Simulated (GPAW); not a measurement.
# TePb (Fm-3m) in GPAW: notebook, part 2 of 2

GPAW 26.7.0. Earlier steps stand in the parts before.

## (3) Relaxation of cell and atoms, RPBE

run.py reads:

```python
from ase import Atoms
from ase.filters import FrechetCellFilter
from ase.io import write
from ase.optimize import BFGS
from gpaw import GPAW, PW

atoms = Atoms(['Pb', 'Te'],
              cell=[[0.0, 3.231, 3.231],
                    [3.231, 0.0, 3.231],
                    [3.231, 3.231, 0.0]],
              scaled_positions=[[0.0, 0.0, 0.0],
                                [0.5, 0.5, 0.5]],
              pbc=True)

calc = GPAW(mode=PW(600),
            xc='RPBE',
            kpts={'size': (7, 7, 7), 'gamma': True},
            occupations={'name': 'fermi-dirac', 'width': 0.05},
            nbands=19,
            convergence={'density': 1e-05, 'forces': 0.0001},
            maxiter=150,
            txt='gpaw.txt')
atoms.calc = calc
opt = BFGS(FrechetCellFilter(atoms), trajectory='relax.traj', logfile='-')
done = opt.run(fmax=0.02, steps=60)
calc.write('gs.gpw')
write('result.traj', atoms)
print('Converged:', done)
print('Cell:', atoms.cell.cellpar().round(4))
print('Volume:', round(atoms.get_volume(), 4))
print(atoms.get_scaled_positions().round(5))
```

Potentials or basis: the program's PAW data sets (release 1.2.1) made for this functional, pw.

Command:

```sh
$ OMP_NUM_THREADS=1 python run.py
```

gpaw.txt:

```text
__  _  _
 | _ |_)|_||  |
 |__||  | ||/\| - 26.7.0

Input parameters:
  mode=PW(ecut=600.0),
  convergence={'density': 1e-05, 'forces': 0.0001},
  kpts=MonkhorstPack(size=(7, 7, 7), gamma=True),
  maxiter=150,
  nbands=19,
  occupations=Occupations(name='fermi-dirac', width=0.05),
  xc=XC(name='RPBE')

Diagonalizing LCAO Hamiltonian
Converting LCAO to pw mode

                 Te

       Pb

Atoms  # Å, Bohr magnetons
|   | symbol |        x |        y |        z |    initial magnetic moments |
|---|--------|----------|----------|----------|-----------------------------|
| 0 |     Pb | 0.000000 | 0.000000 | 0.000000 | ( 0.0000,  0.0000,  0.0000) |
| 1 |     Te | 3.231000 | 3.231000 | 3.231000 | ( 0.0000,  0.0000,  0.0000) |

Unit cell  # Å
| periodic |        x |        y |        z |  lengths |    angles |
|----------|----------|----------|----------|----------|-----------|
|      yes | 0.000000 | 3.231000 | 3.231000 | 4.569324 | 60.000000 |
|      yes | 3.231000 | 0.000000 | 3.231000 | 4.569324 | 60.000000 |
|      yes | 3.231000 | 3.231000 | 0.000000 | 4.569324 | 60.000000 |

Number of symmetries: 48
Symmetry operations  # r_c * U_cc + t_c -> r_c
|    | kind |            matrix            |
|----|------|------------------------------|
|  0 |  σ   |  1, 0, 0,  1, 0,-1,  1,-1, 0 |
|  1 |  C2  |  1, 0, 0,  1,-1, 0,  1, 0,-1 |
|  2 |  E   |  1, 0, 0,  0, 1, 0,  0, 0, 1 |
|  3 |  σ   |  1, 0, 0,  0, 0, 1,  0, 1, 0 |
|  4 |  C4  |  1, 0,-1,  1, 0, 0,  1,-1, 0 |
|  5 |  S6  |  1, 0,-1,  1,-1, 0,  1, 0, 0 |
|  6 |  σ   |  1, 0,-1,  0, 1,-1,  0, 0,-1 |
|  7 |  C3  |  1, 0,-1,  0, 0,-1,  0, 1,-1 |
|  8 |  S6  |  1,-1, 0,  1, 0, 0,  1, 0,-1 |
|  9 |  C4  |  1,-1, 0,  1, 0,-1,  1, 0, 0 |
| 10 |  C3  |  1,-1, 0,  0,-1, 1,  0,-1, 0 |
| 11 |  σ   |  1,-1, 0,  0,-1, 0,  0,-1, 1 |
| 12 |  σ   |  0, 1, 0,  1, 0, 0,  0, 0, 1 |
| 13 |  C4  |  0, 1, 0,  0, 1,-1, -1, 1, 0 |
[... 228 lines left out ...]
Stress tensor  # eV/Ang^3
|         x |         y |         z |
|-----------|-----------|-----------|
| -0.020959 |  0.000000 |  0.000000 |
|  0.000000 | -0.020959 | -0.000000 |
|  0.000000 | -0.000000 | -0.020959 |

Forces  # eV/Ang
|       x |        y |        z |
|---------|----------|----------|
| 0.00000 |  0.00000 | -0.00000 |  # Pb   0
| 0.00000 | -0.00000 | -0.00000 |  # Te   1

Interpolating wave functions to new cell

                 Te

       Pb

Atoms  # Å, Bohr magnetons
|   | symbol |        x |         y |         z |    initial magnetic moments |
|---|--------|----------|-----------|-----------|-----------------------------|
| 0 |     Pb | 0.000000 | -0.000000 | -0.000000 | ( 0.0000,  0.0000,  0.0000) |
| 1 |     Te | 3.247356 |  3.247356 |  3.247356 | ( 0.0000,  0.0000,  0.0000) |

Unit cell  # Å
| periodic |         x |        y |        z |  lengths |    angles |
|----------|-----------|----------|----------|----------|-----------|
|      yes | -0.000000 | 3.247356 | 3.247356 | 4.592455 | 60.000000 |
|      yes |  3.247356 | 0.000000 | 3.247356 | 4.592455 | 60.000000 |
|      yes |  3.247356 | 3.247356 | 0.000000 | 4.592455 | 60.000000 |

Number of symmetries: 48
Symmetry operations  # r_c * U_cc + t_c -> r_c
|    | kind |            matrix            |
|----|------|------------------------------|
|  0 |  σ   |  1, 0, 0,  1, 0,-1,  1,-1, 0 |
|  1 |  C2  |  1, 0, 0,  1,-1, 0,  1, 0,-1 |
|  2 |  E   |  1, 0, 0,  0, 1, 0,  0, 0, 1 |
|  3 |  σ   |  1, 0, 0,  0, 0, 1,  0, 1, 0 |
|  4 |  C4  |  1, 0,-1,  1, 0, 0,  1,-1, 0 |
|  5 |  S6  |  1, 0,-1,  1,-1, 0,  1, 0, 0 |
|  6 |  σ   |  1, 0,-1,  0, 1,-1,  0, 0,-1 |
|  7 |  C3  |  1, 0,-1,  0, 0,-1,  0, 1,-1 |
|  8 |  S6  |  1,-1, 0,  1, 0, 0,  1, 0,-1 |
|  9 |  C4  |  1,-1, 0,  1, 0,-1,  1, 0, 0 |
| 10 |  C3  |  1,-1, 0,  0,-1, 1,  0,-1, 0 |
| 11 |  σ   |  1,-1, 0,  0,-1, 0,  0,-1, 1 |
| 12 |  σ   |  0, 1, 0,  1, 0, 0,  0, 0, 1 |
| 13 |  C4  |  0, 1, 0,  0, 1,-1, -1, 1, 0 |
[... 228 lines left out ...]
Stress tensor  # eV/Ang^3
|         x |         y |         z |
|-----------|-----------|-----------|
| -0.016506 |  0.000000 |  0.000000 |
|  0.000000 | -0.016506 |  0.000000 |
|  0.000000 |  0.000000 | -0.016506 |

Forces  # eV/Ang
|        x |        y |        z |
|----------|----------|----------|
| -0.00000 |  0.00000 | -0.00000 |  # Pb   0
| -0.00000 | -0.00000 | -0.00000 |  # Te   1

Interpolating wave functions to new cell

                 Te

       Pb

Atoms  # Å, Bohr magnetons
|   | symbol |         x |        y |        z |    initial magnetic moments |
|---|--------|-----------|----------|----------|-----------------------------|
| 0 |     Pb | -0.000000 | 0.000000 | 0.000000 | ( 0.0000,  0.0000,  0.0000) |
| 1 |     Te |  3.313436 | 3.313436 | 3.313436 | ( 0.0000,  0.0000,  0.0000) |

Unit cell  # Å
| periodic |        x |         y |         z |  lengths |    angles |
|----------|----------|-----------|-----------|----------|-----------|
|      yes | 0.000000 |  3.313436 |  3.313436 | 4.685906 | 60.000000 |
|      yes | 3.313436 | -0.000000 |  3.313436 | 4.685906 | 60.000000 |
|      yes | 3.313436 |  3.313436 | -0.000000 | 4.685906 | 60.000000 |

Number of symmetries: 48
Symmetry operations  # r_c * U_cc + t_c -> r_c
|    | kind |            matrix            |
|----|------|------------------------------|
|  0 |  σ   |  1, 0, 0,  1, 0,-1,  1,-1, 0 |
|  1 |  C2  |  1, 0, 0,  1,-1, 0,  1, 0,-1 |
|  2 |  E   |  1, 0, 0,  0, 1, 0,  0, 0, 1 |
|  3 |  σ   |  1, 0, 0,  0, 0, 1,  0, 1, 0 |
|  4 |  C4  |  1, 0,-1,  1, 0, 0,  1,-1, 0 |
|  5 |  S6  |  1, 0,-1,  1,-1, 0,  1, 0, 0 |
|  6 |  σ   |  1, 0,-1,  0, 1,-1,  0, 0,-1 |
|  7 |  C3  |  1, 0,-1,  0, 0,-1,  0, 1,-1 |
|  8 |  S6  |  1,-1, 0,  1, 0, 0,  1, 0,-1 |
|  9 |  C4  |  1,-1, 0,  1, 0,-1,  1, 0, 0 |
| 10 |  C3  |  1,-1, 0,  0,-1, 1,  0,-1, 0 |
| 11 |  σ   |  1,-1, 0,  0,-1, 0,  0,-1, 1 |
| 12 |  σ   |  0, 1, 0,  1, 0, 0,  0, 0, 1 |
| 13 |  C4  |  0, 1, 0,  0, 1,-1, -1, 1, 0 |
[... 228 lines left out ...]
Stress tensor  # eV/Ang^3
|         x |         y |         z |
|-----------|-----------|-----------|
| -0.001359 | -0.000000 | -0.000000 |
| -0.000000 | -0.001359 |  0.000000 |
| -0.000000 |  0.000000 | -0.001359 |

Forces  # eV/Ang
|        x |        y |       z |
|----------|----------|---------|
| -0.00000 | -0.00000 | 0.00000 |  # Pb   0
| -0.00000 | -0.00000 | 0.00000 |  # Te   1

Interpolating wave functions to new cell

                 Te

       Pb

Atoms  # Å, Bohr magnetons
|   | symbol |         x |        y |        z |    initial magnetic moments |
|---|--------|-----------|----------|----------|-----------------------------|
| 0 |     Pb | -0.000000 | 0.000000 | 0.000000 | ( 0.0000,  0.0000,  0.0000) |
| 1 |     Te |  3.319841 | 3.319841 | 3.319841 | ( 0.0000,  0.0000,  0.0000) |

Unit cell  # Å
| periodic |        x |         y |         z |  lengths |    angles |
|----------|----------|-----------|-----------|----------|-----------|
|      yes | 0.000000 |  3.319841 |  3.319841 | 4.694964 | 60.000000 |
|      yes | 3.319841 | -0.000000 |  3.319841 | 4.694964 | 60.000000 |
|      yes | 3.319841 |  3.319841 | -0.000000 | 4.694964 | 60.000000 |

Number of symmetries: 48
Symmetry operations  # r_c * U_cc + t_c -> r_c
|    | kind |            matrix            |
|----|------|------------------------------|
|  0 |  σ   |  1, 0, 0,  1, 0,-1,  1,-1, 0 |
|  1 |  C2  |  1, 0, 0,  1,-1, 0,  1, 0,-1 |
|  2 |  E   |  1, 0, 0,  0, 1, 0,  0, 0, 1 |
|  3 |  σ   |  1, 0, 0,  0, 0, 1,  0, 1, 0 |
|  4 |  C4  |  1, 0,-1,  1, 0, 0,  1,-1, 0 |
|  5 |  S6  |  1, 0,-1,  1,-1, 0,  1, 0, 0 |
|  6 |  σ   |  1, 0,-1,  0, 1,-1,  0, 0,-1 |
|  7 |  C3  |  1, 0,-1,  0, 0,-1,  0, 1,-1 |
|  8 |  S6  |  1,-1, 0,  1, 0, 0,  1, 0,-1 |
|  9 |  C4  |  1,-1, 0,  1, 0,-1,  1, 0, 0 |
| 10 |  C3  |  1,-1, 0,  0,-1, 1,  0,-1, 0 |
| 11 |  σ   |  1,-1, 0,  0,-1, 0,  0,-1, 1 |
| 12 |  σ   |  0, 1, 0,  1, 0, 0,  0, 0, 1 |
| 13 |  C4  |  0, 1, 0,  0, 1,-1, -1, 1, 0 |
[... 227 lines left out ...]
Stress tensor  # eV/Ang^3
|         x |         y |         z |
|-----------|-----------|-----------|
| -0.000112 | -0.000000 | -0.000000 |
| -0.000000 | -0.000112 |  0.000000 |
| -0.000000 |  0.000000 | -0.000112 |

Forces  # eV/Ang
|        x |        y |        z |
|----------|----------|----------|
|  0.00000 |  0.00000 | -0.00000 |  # Pb   0
| -0.00000 | -0.00000 |  0.00000 |  # Te   1

# Writing to gs.gpw (mode='')
```

Hardware: 1 thread of Arm Neoverse V2, shared host.

What came out:

```
Free energy                            : -7.1299 eV
Relaxed volume                         : 36.59 Å³/atom
Relaxed cell                           : a = 4.695 Å, b = 4.695 Å, c = 4.695 Å, α = 60.00°, β = 60.00°, γ = 60.00°
Space group after relaxing (to 0.05 Å) : Fm-3m (No. 225)
Energy gained by relaxing              : 28.1 meV/atom
Ionic steps                            : 4
Pressure after relaxing                : 0.0 GPa
```

The path:
```tsv
step	energy change (eV)	largest force (eV/Å)	pressure (GPa)	volume (Å³)
1	0.0000	0.0000	3.36	67.46
2	-0.0193	0.0000	2.64	68.49
3	-0.0559	0.0000	0.22	72.76
4	-0.0562	0.0000	0.02	73.18
```

Final structure:
```
Pb Te
1.0
     0.00000    3.31984    3.31984
     3.31984    0.00000    3.31984
     3.31984    3.31984    0.00000
Pb Te
1 1
Cartesian
  0.0000 0.0000 0.0000
  3.3198 3.3198 3.3198
```

Caveat: this odd mesh misses L, where the gap lies, so gap, dielectric constants and Born charges aren't listed; the real-space grid changes only in steps as the cell moves. Spin-orbit coupling is left out, which matters for the levels of Pb, Te.

## (4) Relaxation of cell and atoms, RPBE+D3(BJ)

run.py reads:

```python
from ase.calculators.mixing import SumCalculator
from ase.filters import FrechetCellFilter
from ase.io import read, write
from ase.optimize import BFGS
from dftd3.ase import DFTD3
from gpaw import GPAW, PW

atoms = read('POSCAR')

calc = GPAW(mode=PW(600),
            xc='RPBE',
            kpts={'size': (7, 7, 7), 'gamma': True},
            occupations={'name': 'fermi-dirac', 'width': 0.05},
            nbands=19,
            convergence={'density': 1e-05, 'forces': 0.0001},
            maxiter=150,
            txt='gpaw.txt')
atoms.calc = SumCalculator([calc, DFTD3(method='rpbe', damping='d3bj')])
opt = BFGS(FrechetCellFilter(atoms), trajectory='relax.traj', logfile='-')
done = opt.run(fmax=0.02, steps=60)
calc.write('gs.gpw')
write('result.traj', atoms)
print('Converged:', done)
print('Cell:', atoms.cell.cellpar().round(4))
print('Volume:', round(atoms.get_volume(), 4))
print(atoms.get_scaled_positions().round(5))
```

POSCAR reads:

```
TePb
1.0
    0.0000000000      3.2310000000      3.2310000000
    3.2310000000      0.0000000000      3.2310000000
    3.2310000000      3.2310000000      0.0000000000
Pb Te
1 1
Direct
    0.0000000000      0.0000000000      0.0000000000
    0.5000000000      0.5000000000      0.5000000000
```

Command:

```sh
$ OMP_NUM_THREADS=1 python run.py
```

Hardware: 1 thread of Arm Neoverse V2, shared host.

It converged, with:

| Quantity | Value |
| --- | --- |
| Free energy | -11.4714 eV |
| Relaxed volume | 26.75 Å³/atom |
| Relaxed cell | a = 4.229 Å, b = 4.229 Å, c = 4.229 Å, α = 60.00°, β = 60.00°, γ = 60.00° |
| Space group after relaxing (to 0.05 Å) | Fm-3m (No. 225) |
| Energy gained by relaxing | 290.3 meV/atom |
| Ionic steps | 6 |
| Pressure after relaxing | 0.0 GPa |
| Dispersion energy per atom | -2.672 eV |

Step by step:
```tsv
step	energy change (eV)	largest force (eV/Å)	pressure (GPa)	volume (Å³)
1	0.0000	0.0000	-10.71	67.46
2	-0.2016	0.0000	-9.51	64.28
3	-0.4855	0.0000	7.76	49.27
4	-0.5754	0.0000	-1.50	54.58
5	-0.5805	0.0000	-0.15	53.60
6	-0.5806	0.0000	0.00	53.49
```

Final structure:
```xyz
2
Lattice="0.0000 2.9906 2.9906 2.9906 0.0000 2.9906 2.9906 2.9906 0.0000" Properties=species:S:1:pos:R:3 pbc="T T T"
Pb    0.0000    0.0000    0.0000
Te    2.9906    2.9906    2.9906
```

Levels at points of the mesh, in eV from the Fermi level:
```csv
k point,band 6,band 7,band 8,band 9,band 10,band 11,band 12,band 13,band 14,band 15
"(0.00, 0.00, 0.00)",-14.49,-5.02,-2.63,-2.63,-2.63,4.01,4.01,4.01,4.96,4.96
```

Caveat: this odd mesh misses L, where the gap lies, so gap, dielectric constants and Born charges aren't listed; the real-space grid changes only in steps as the cell moves; the volume moved by over 15 % at a fixed basis, so the end points are rough. The run has no spin-orbit coupling, so splittings on Pb, Te are missing.

## (5) Relaxation of cell and atoms, RPBE+D4

run.py, as its differences from that of step 4:

```diff
@@ -4,3 +4,3 @@
 from ase.optimize import BFGS
-from dftd3.ase import DFTD3
+from dftd4.ase import DFTD4
 from gpaw import GPAW, PW
@@ -17,3 +17,3 @@
             txt='gpaw.txt')
-atoms.calc = SumCalculator([calc, DFTD3(method='rpbe', damping='d3bj')])
+atoms.calc = SumCalculator([calc, DFTD4(method='rpbe')])
 opt = BFGS(FrechetCellFilter(atoms), trajectory='relax.traj', logfile='-')
```

POSCAR is that of step 4.

Command:

```sh
$ OMP_NUM_THREADS=1 python run.py
```

Results (log left out):

| Item | Value |
| --- | --- |
| Free energy | -8.6096 eV |
| Relaxed volume | 33.47 Å³/atom |
| Relaxed cell | a = 4.558 Å, b = 4.558 Å, c = 4.558 Å, α = 60.00°, β = 60.00°, γ = 60.00° |
| Space group after relaxing (to 0.05 Å) | Fm-3m (No. 225) |
| Energy gained by relaxing | 0.2 meV/atom |
| Ionic steps | 3 |
| Pressure after relaxing | 0.0 GPa |
| Dispersion energy per atom | -0.774 eV |

The path:
| step | energy change (eV) | largest force (eV/Å) | pressure (GPa) | volume (Å³) |
| --- | --- | --- | --- | --- |
| 1 | 0.0000 | 0.0000 | -0.30 | 67.46 |
| 2 | -0.0002 | 0.0000 | -0.25 | 67.37 |
| 3 | -0.0004 | 0.0000 | 0.01 | 66.95 |

Final structure:
```xyz
2
Lattice="0.0000 3.2228 3.2228 3.2228 0.0000 3.2228 3.2228 3.2228 0.0000" Properties=species:S:1:pos:R:3 pbc="T T T"
Pb    0.0000    0.0000    0.0000
Te    3.2228    3.2228    3.2228
```

Levels at points of the mesh, in eV from the Fermi level:
```
           k point  band 6  band 7  band 8  band 9  band 10  band 11  band 12  band 13  band 14  band 15
(0.00, 0.00, 0.00)  -12.48   -5.91   -1.85   -1.85    -1.85     3.65     3.65     3.65     5.38     5.38
```

Caveat: this odd mesh misses L, where the gap lies, so gap, dielectric constants and Born charges aren't listed; the real-space grid changes only in steps as the cell moves.

## (6) The runs side by side

| task | level | potentials or basis | cell | k mesh | cutoff (eV) | smearing | optimizer | fmax | max steps | convergence | pressure (GPa) | relaxed volume (Å³/atom) |
| --- | --- | --- | --- | --- | --- | --- | --- | --- | --- | --- | --- | --- |
| electron localisation function | PBE | GPAW PAW data sets (gpaw-data 1.2.1), pw | as given | 5 × 5 × 5 | 510 | fermi-dirac 0.01 eV | - | - | - | - | 1.7 | - |
| relaxation of cell and atoms | RPBE | the program's PAW data sets (release 1.2.1) made for this functional, pw | relaxed | 7 × 7 × 7 | 600 | fermi-dirac 0.05 eV | BFGS | 0.02 eV/Å | 60 | density=1e-05 forces=0.0001 | 0.0 | 36.59 |
| relaxation of cell and atoms | RPBE+D3(BJ) | the program's PAW data sets (release 1.2.1) made for this functional, pw | relaxed | 7 × 7 × 7 | 600 | fermi-dirac 0.05 eV | BFGS | 0.02 eV/Å | 60 | density=1e-05 forces=0.0001 | 0.0 | 26.75 |
| relaxation of cell and atoms | RPBE+D4 | the program's PAW data sets (release 1.2.1) made for this functional, pw | relaxed | 7 × 7 × 7 | 600 | fermi-dirac 0.05 eV | BFGS | 0.02 eV/Å | 60 | density=1e-05 forces=0.0001 | 0.0 | 33.47 |

Alike in all rows: no spin polarisation.

Caveats: the real-space grid changes only in steps as the cell moves (some runs); the cutoff is short for stress and forces, so pressures can be off by a GPa or more (some runs); the volume moved by over 15 % at a fixed basis, so the end points are rough (some runs).

Total energies depend on the potentials used, so only differences within one code and one set of settings carry meaning.
